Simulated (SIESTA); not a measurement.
**TiP under changes of volume**

One of the cells (18.905 Å³/atom); the others are scaled copies at fixed shape and fractional positions:

```
CELL_PARAMETERS angstrom
4.23391 0.00000 0.00000
-2.11696 3.66667 0.00000
0.00000 0.00000 4.87092
ATOMIC_POSITIONS crystal
Ti 0.33333 0.66667 0.25000
Ti 0.66667 0.33333 0.75000
P 0.66667 0.33333 0.25000
P 0.33333 0.66667 0.75000
```

The cell comes from a database or a generator and needn't be the stable form of this composition.

```yaml
Program: SIESTA 5.4.2
Functional: LDA
Potentials_or_basis: PseudoDojo 0.4 standard (LDA files)
Basis: DZP (energy shift 0.003 Ry; two zetas on semicore shells)
Grid_cutoff: 800 Ry
Energy_shift: 0.003 Ry
k_mesh: 7 × 7 × 6
Occupations: fermi-dirac, width 0.05 eV
Spin: no spin polarisation
```

| volume (Å³/atom) | energy over the lowest point (meV/atom) | pressure (GPa) |
| --- | --- | --- |
| 17.770 | 0.00 | 1.1 |
| 18.148 | 0.39 | -1.4 |
| 18.526 | ? | ? |
| 18.905 | 17.14 | -5.6 |
| 19.283 | 32.50 | -7.4 |
| 19.661 | 51.92 | -9.0 |
| 20.039 | 75.03 | -10.5 |

**Question.** What does the run at 18.526 Å³/atom give?

**Answer.** Energy over the lowest point 6.27 meV/atom; pressure -3.5 GPa.

Worked out: A Birch-Murnaghan fit of order 3 (a polynomial in V^(-2/3)) to the other rows has its minimum at 17.93 Å³/atom with B0 = V·E''(V) = 117 GPa and B' = 3.8 at fixed shape and positions, which overstates the stiffness. It gives 6.26 meV/atom at 18.526 Å³/atom, against the run's 6.27, and -dE/dV = -3.6 GPa, against -3.5.

Energies are extrapolated to zero smearing.

Caveats: the basis of atomic orbitals isn't converged, which shifts pressures, moduli and gaps.

Cost: 7 timed runs behind this (LDA single point; inputs of 4 atoms) took 2.3 to 2.8 min of wall time each (median 2.5 min), on one thread of Intel Xeon Platinum 8259CL (Skylake/Cascade Lake). Launch command of the longest: `siesta TiP.fdf > TiP.out 2>&1`. The hosts were shared with other jobs, which can slow a run.
